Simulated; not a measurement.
Below is a relaxed structure of In2SbAs. The cell was found from a structure generator's guess, not taken from experiment.

All numbers below come from an electronic-structure code, DFT PBE, scalar-relativistic, plane waves, PAW. Cutoff 420 eV, Γ-centred mesh, Gaussian smearing, no spin polarisation.

```
In Sb As
1.0
    -2.99327    2.99327    3.09515
     2.99327   -2.99327    3.09515
     2.99327    2.99327   -3.09515
In Sb As
2 1 1
Direct
  0.33576 0.83576 0.50000
  0.83576 0.33576 0.50000
  0.27655 0.27655 0.00000
  0.84825 0.84825 0.00000
```

The zero of energy is the elements' standard structures at the same level; no fitted shifts are applied.

Problem. What space group does it have?

Solution. I4mm (No. 107). Conventional cell: a = 5.987 Å, c = 6.190 Å. In has 2 As at 2.99 Å, 2 Sb at 3.02 Å and 2 In at 3.10 Å; Sb has 1 As at 2.65 Å and 4 In at 3.02 Å; around As lie 1 Sb at 2.65 Å and 4 In at 2.99 Å.

Problem. How far does it lie from the elements in energy?

Solution. +0.05 eV/atom. A positive value: parting into the elements would lower its energy.

Problem. Is it a metal?

Solution. Yes, bands cross the Fermi level on the 12×12×12 mesh.

The last run used a 12×12×12 mesh for its 4-atom cell and Gaussian smearing of 0.10 eV. Spin–orbit coupling, which can matter for Sb, is left out. The reference form of As is held partly by dispersion forces, which this level lacks. Symmetry constrained the relaxation, so the result can be a saddle point. Another cell of In2SbAs relaxed alike, in R3m (a Materials Project cell), lies 210 meV/atom lower, so this cell isn't the stable form at this level.

Wall-clock times with 4 atoms in the input, where recorded: PBE single point, 5.3 s; PBE cell relaxation (3 runs), 37 s to 8.2 min each. They ran on one thread of Intel Xeon at 2.7 GHz. Launch command: `dft run input.yaml --threads 1 --pin off --max-ram 2560MiB --backend cpu --events-out ev --progress --plain --runs-dir out`. This isn't a like-for-like benchmark. The hosts were shared, and the program was a development build.
